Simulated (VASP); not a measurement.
Input of a VASP 6.6.1 run:

File POSCAR:

```
Zn2In2O5
1.0
    3.4806798690      0.0000000000      0.0000000000
   -1.7403399345      3.0143571890      0.0000000000
    0.0000000000      0.0000000000     23.1975260000
Zn In O
4 4 10
Direct
    0.6666666667      0.3333333333      0.0568590000
    0.3333333333      0.6666666667      0.5568590000
    0.3333333333      0.6666666667      0.3179490000
    0.6666666667      0.3333333333      0.8179490000
    0.0000000000      0.0000000000      0.1870750000
    0.0000000000      0.0000000000      0.6870750000
    0.6666666667      0.3333333333      0.4389080000
    0.3333333333      0.6666666667      0.9389080000
    0.3333333333      0.6666666667      0.0346530000
    0.6666666667      0.3333333333      0.5346530000
    0.6666666667      0.3333333333      0.1431870000
    0.3333333333      0.6666666667      0.6431870000
    0.3333333333      0.6666666667      0.2326730000
    0.6666666667      0.3333333333      0.7326730000
    0.6666666667      0.3333333333      0.3437770000
    0.3333333333      0.6666666667      0.8437770000
    0.3333333333      0.6666666667      0.4429200000
    0.6666666667      0.3333333333      0.9429200000
```

INCAR.step1

```
  PREC = Accurate
  ENCUT = 520
  ISMEAR = -1
  SIGMA = 0.02
  LREAL = Auto
  LASPH = True
  NELM = 100
  NBANDS = 95
  GGA = PE
  ALGO = Normal
  EDIFF = 1E-4
  LWAVE = True
  LCHARG = False
```

INCAR.step2

```
  PREC = Accurate
  ENCUT = 520
  EDIFF = 1E-8
  ISMEAR = -1
  SIGMA = 0.02
  LREAL = Auto
  LASPH = True
  NELM = 100
  ALGO = Normal
  ISIF = 2
  LWAVE = False
  LCHARG = False
  METAGGA = R2SCAN
  LMIXTAU = True
  LEFG = True
  NBANDS = 95
  ISTART = 1
```

File KPOINTS:

```
Automatic mesh
0
Gamma
  7 7 1
```

Potentials or basis: VASP PAW PBE potentials, release 64 (Zn, In_d, O).

Launch:

```sh
$ cat potpaw_PBE.64/Zn/POTCAR potpaw_PBE.64/In_d/POTCAR potpaw_PBE.64/O/POTCAR > POTCAR
$ cp INCAR.step1 INCAR
$ mpirun -np 1 vasp_std > vasp.out
$ cp INCAR.step2 INCAR
$ mpirun -np 1 vasp_std > vasp.out
```

Task: What does it give for the band gap on the k mesh?

Result: 0.99 eV, direct.

Task: Predict the pressure.

Result: -5.9 GPa.

Task: Predict the largest force.

Result: 0.176 eV/Å.

Forces on the atoms (eV/Å):
```
Zn   0.000  0.000  0.102
Zn   0.000  0.000  0.102
Zn   0.000  0.000 -0.053
Zn   0.000  0.000 -0.053
In   0.000  0.000  0.033
In   0.000  0.000  0.033
In   0.000  0.000  0.038
In   0.000  0.000  0.038
O    0.000  0.000 -0.075
O    0.000  0.000 -0.075
O    0.000  0.000  0.037
O    0.000  0.000  0.037
O    0.000  0.000  0.049
O    0.000  0.000  0.049
O    0.000  0.000  0.047
O    0.000  0.000  0.047
O    0.000  0.000 -0.176
O    0.000  0.000 -0.176
```

Caveat: the PAW data sets were made with another functional, which shifts forces and pressure a little; spin-orbit coupling is left out, which moves the levels of the heavy elements. r2SCAN opens gaps a little over a GGA but as a rule still falls short of measured ones.

The VASP run behind this (18 atoms in its input) took 41 min (wall time) on one MPI rank of Intel Xeon Platinum 8259CL (Skylake/Cascade Lake). The host was shared, so the time is rough.
